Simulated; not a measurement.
**ZrCl$_{4}$ in the program, relaxation**

The input file (plane waves):

```yaml
crystal:
  lattice:
    - [6.455328, 0.0, 0.0]
    - [0.0, 7.516839, 0.0]
    - [-2.098362, 0.0, 5.991977]
  atoms:
    - { symbol: Cl, position: [0.2263, 0.1076, 0.9978] }
    - { symbol: Cl, position: [0.7737, 0.1076, 0.5022] }
    - { symbol: Cl, position: [0.7737, 0.8924, 0.0022] }
    - { symbol: Cl, position: [0.2263, 0.8924, 0.4978] }
    - { symbol: Zr, position: [0.0, 0.1641, 0.25] }
    - { symbol: Zr, position: [0.0, 0.8359, 0.75] }
    - { symbol: Cl, position: [0.7448, 0.3629, 0.0205] }
    - { symbol: Cl, position: [0.2552, 0.3629, 0.4795] }
    - { symbol: Cl, position: [0.2552, 0.6371, 0.9795] }
    - { symbol: Cl, position: [0.7448, 0.6371, 0.5205] }
  symmetry: { tolerance: 0.0003 }
kpoints:
  mp_grid: { grid: [4, 3, 4], shift: [0, 0, 0] }
magnetization:
  spin_polarized: false
scf:
  occupations: { method: fermi_dirac }
  lower_state_search: "off"
hamiltonian:
  pseudopotentials: { kind: paw }
  xc: pbe
basis:
  ecutwfc: 420
  fft_grid_basis: typed
relax:
  max_steps: 80
  cell: { p_target: 0.0 }
output:
  forces: true
  stress: true
  eigenvalues: true
  bader: true
  populations: true
  elf: true
  write_potential: true
  volumetric_format: npy
  dos:
    e_range: [-12, 8]
    de: 0.05
    projected: { site_lists: { Cl: [Cl], Zr: [Zr] } }
checkpoint:
  read: saved_state
```

Launch command:

```bash
dft run input.yaml --threads 2 --pin off --max-ram 3584MiB --backend cpu --events-out ev --progress --plain --runs-dir out
```

Origin of the cell: a database entry, scaled a little.

The smearing width isn't typed, so it takes its default of 0.1 eV.

The saved state is a converged single point of the same cell.

Steps («new basis» is an SCF on plane waves selected anew at the same cell):

| step | ΔF (meV/atom) | max force component (eV/Å) | P (GPa) | volume (Å³) | SCF iterations | step was |
| --- | --- | --- | --- | --- | --- | --- |
| 1 | 0.0 | 0.227 | -0.18 | 290.75 | 5 | accepted |
| 2 | -5.1 | 0.390 | 1.38 | 319.95 | 7 | accepted |
| 3 | -11.2 | 0.036 | 0.31 | 321.18 | 6 | accepted |
| 4 | -12.5 | 0.106 | 0.02 | 331.30 | 6 | accepted |
| 5 | -13.0 | 0.109 | 0.04 | 338.71 | 6 | accepted |
| 6 | -12.3 | 0.366 | -0.30 | 347.83 | 6 | rejected |
| 7 | -13.3 | 0.007 | 0.01 | 343.13 | 10 | accepted |
| 8 | -13.3 | 0.021 | 0.00 | 345.96 | 9 | accepted |
| 9 | -13.3 | 0.024 | 0.02 | 345.85 | 6 | accepted |
| 10 | -13.3 | 0.004 | 0.00 | 346.60 | 6 | accepted |
| 11 | -14.2 | 0.002 | 0.03 | 346.60 | 6 | new basis |

Before:

Space group P2/c (No. 13); the run's cell has a = 6.455 Å, b = 7.517 Å, c = 6.349 Å, α = 90.00°, β = 109.30°, γ = 90.00°. Shortest distances: Cl–Zr 2.34 Å, Cl–Cl 3.35 Å.

The relaxed structure.

Space group P2/c (No. 13); the run's cell has a = 6.992 Å, b = 8.187 Å, c = 6.356 Å, α = 90.00°, β = 107.71°, γ = 90.00°. Shortest distances: Cl–Zr 2.33 Å, Cl–Cl 3.30 Å.

```
CELL_PARAMETERS angstrom
6.98898 0.00000 0.18882
0.00000 8.18716 0.00000
-2.09656 0.00000 6.00064
ATOMIC_POSITIONS crystal
Cl 0.20559 0.09726 0.99488
Cl 0.79441 0.09726 0.50512
Cl 0.79441 0.90274 0.00512
Cl 0.20559 0.90274 0.49488
Zr 0.00000 0.15136 0.25000
Zr 0.00000 0.84864 0.75000
Cl 0.76592 0.33428 0.03417
Cl 0.23408 0.33428 0.46583
Cl 0.23408 0.66572 0.96583
Cl 0.76592 0.66572 0.53417
```

| Quantity | Value |
| --- | --- |
| Free energy lowered by | 14.2 meV/atom |
| Volume change | 19.21 % |
| Final pressure | 0.03 GPa |
| Relaxation steps listed | 11 |
| Gap on the mesh | 3.73 eV |

Caveats: no dispersion correction, so spacings can come out too large where layers or molecules are weakly bound; the relaxation held the start's symmetry, so the end may be a saddle point.

It ran for 87 s on 2 threads of AMD EPYC 9R45 96-Core Processor (Zen 5), with other jobs on the host, peak memory 0.78 GiB, from a saved density.
